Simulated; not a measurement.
Computed properties of ZnCu2GeS4 (Pmn2_1)

All numbers come from a plane-wave code. No magnetic order and no zero-point or thermal motion.

The cell is a 16-atom cell of ZnCu2GeS4 (Pmn2_1) from a materials database; cell and atoms were relaxed with r2SCAN. Space group Pmn2_1 (No. 31), orthorhombic; a = 7.414 Å, b = 6.481 Å, c = 6.170 Å in the conventional setting, 18.53 Å³ an atom. Around Zn lie 4 S at 2.32–2.36 Å; around Cu lie 4 S at 2.28–2.30 Å; around Ge lie 4 S at 2.24–2.25 Å; around S lie 1 Ge at 2.25 Å and 2 Cu at 2.28 Å and 1 Zn at 2.32 Å; around S lie 1 Ge at 2.24 Å and 2 Cu at 2.29 Å and 1 Zn at 2.34 Å; around S lie 1 Ge at 2.25 Å and 2 Cu at 2.28–2.30 Å and 1 Zn at 2.36 Å.

```cif
data_structure
_symmetry_space_group_name_H-M 'P 1'
_symmetry_Int_Tables_number 1
_cell_length_a 7.4143
_cell_length_b 6.4814
_cell_length_c 6.1702
_cell_angle_alpha 90.000
_cell_angle_beta 90.000
_cell_angle_gamma 90.000
_cell_volume 296.51
loop_
_atom_site_label
_atom_site_type_symbol
_atom_site_fract_x
_atom_site_fract_y
_atom_site_fract_z
_atom_site_occupancy
Zn1 Zn 0.50000 0.15633 0.99957 1
Zn2 Zn 0.00000 0.84367 0.49957 1
Cu1 Cu 0.74915 0.33000 0.50723 1
Cu2 Cu 0.25085 0.33000 0.50723 1
Cu3 Cu 0.75085 0.67000 0.00723 1
Cu4 Cu 0.24915 0.67000 0.00723 1
Ge1 Ge 0.50000 0.83282 0.49960 1
Ge2 Ge 0.00000 0.16718 0.99960 1
S1 S 0.50000 0.82193 0.86431 1
S2 S 0.00000 0.17807 0.36431 1
S3 S 0.50000 0.15902 0.37946 1
S4 S 0.00000 0.84098 0.87946 1
S5 S 0.75595 0.33789 0.87580 1
S6 S 0.24405 0.33789 0.87580 1
S7 S 0.74405 0.66211 0.37580 1
S8 S 0.25595 0.66211 0.37580 1
```

Relaxed lattice by functional, symmetry kept:
```json
{"functional": "PBE", "k mesh": "4×4×4", "a (Å)": "7.504", "b (Å)": "6.547", "c (Å)": "6.227", "volume (Å³/atom)": "19.12"}
{"functional": "r2SCAN", "k mesh": "4×4×4", "a (Å)": "7.414", "b (Å)": "6.481", "c (Å)": "6.170", "volume (Å³/atom)": "18.53"}
```

Band edges at fixed r2SCAN geometry:

| level | k mesh | gap (eV) | kind | edges | least direct gap (eV) |
| --- | --- | --- | --- | --- | --- |
| PBE | 4×4×4 | 0.58 | direct | Γ | 0.58 |
| PBE+SOC | 4×4×4 | 0.58 | direct | Γ | 0.58 |
| r2SCAN | 4×4×4 | 0.91 | direct | Γ | 0.91 |

PBE, PBE+SOC: smearing of 0.02 eV; the others have fixed occupations.
Wave cutoffs: 420 eV, 500 eV (r2SCAN). Set aside, since their points miss a band edge that the other levels read or their mesh is too coarse: HSE06, PBE0.

The r2SCAN gap is direct at Γ: 0.91 eV. Spin-orbit coupling changes the PBE gap by 0.00 eV, to 0.58 eV.

Spin-orbit coupling moves the least or the direct gap by up to 0.01 eV, so it can be left out where a tenth of an eV counts. Among these functionals the gap stays direct.

Only the levels marked +SOC include spin-orbit coupling.

Run times: 5 timed runs behind this (inputs of 16 atoms) took 19 to 62 s of wall time each (median 22 s), on one NVIDIA H100 GPU, with 2 threads of AMD EPYC 7R13 (Zen 3). Among them: PBE relaxation, 19 s; r2SCAN single point, 22 s; PBE band structure, 28 s; r2SCAN relaxation, 62 s. Each time covers all that its run computed. The hosts were shared, so the times are rough. The program was a development build.
